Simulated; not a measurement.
ScCl, DFT, PBE, all-electron LAPW, scalar-relativistic, run on 1 thread of Intel(R) Xeon(R) 6975P-C (Granite Rapids) on a shared host.

The cell is COD entry 4343683, as deposited and not checked against the literature; nothing was relaxed.

Command: `dft run input.yaml --threads 1 --pin off --max-ram 3072MiB --backend cpu --events-out ev --progress --plain --runs-dir out`

```yaml
crystal:
  lattice:
    - [1.7365008168, 1.002569214, 8.90333]
    - [-1.7365008168, 1.002569214, 8.90333]
    - [0.0, -2.0051384281, 8.90333]
  atoms:
    - { symbol: Sc, position: [0.2137, 0.2137, 0.2137] }
    - { symbol: Sc, position: [0.7863, 0.7863, 0.7863] }
    - { symbol: Cl, position: [0.3914, 0.3914, 0.3914] }
    - { symbol: Cl, position: [0.6086, 0.6086, 0.6086] }
kpoints:
  mp_grid: { grid: [10, 10, 10] }
  band_path:
    path:
      - [0.0, 0.0, 0.0]
      - [0.5, 0.5, 0.5]
      - [0.8248799117, 0.1751200883, 0.5]
      - [0.5, -0.1751200883, 0.1751200883]
      - [0.5, 0.0, 0.0]
      - [0.0, 0.0, 0.0]
      - [0.3375600441, -0.3375600441, 0.0]
      - [0.6624399559, 0.0, 0.3375600441]
      - [0.5, 0.0, 0.5]
    npoints: 14
scf:
  occupations: { method: fermi_dirac, width: 0.02 }
hamiltonian:
  xc: pbe
  pseudopotentials: { kind: all_electron, lapw: { basis_error: 0.001 } }
output:
  forces: true
  stress: true
  eigenvalues: true
  populations: true
  dos: { projected: true, de: 0.2, e_range: [-14, 8] }
```

Task: How large is the problem that the program sets up?

Result: 116 irreducible k-points, 717 plane waves at Γ, 32 bands.

Task: About how long does it take, and how much memory does it use?

Result: 59 s of wall time for 13 SCF iterations, with a peak of 0.73 GiB. Times on shared machines scatter by tens of per cent.

Task: And the same cell and mesh by PAW (frozen-core files), asked for forces, stress, eigenvalues, efg, populations, bader, dos, write_density, write_potential, elf and the same band path, on the same hardware?

Result: 37 s, peak memory 0.56 GiB.
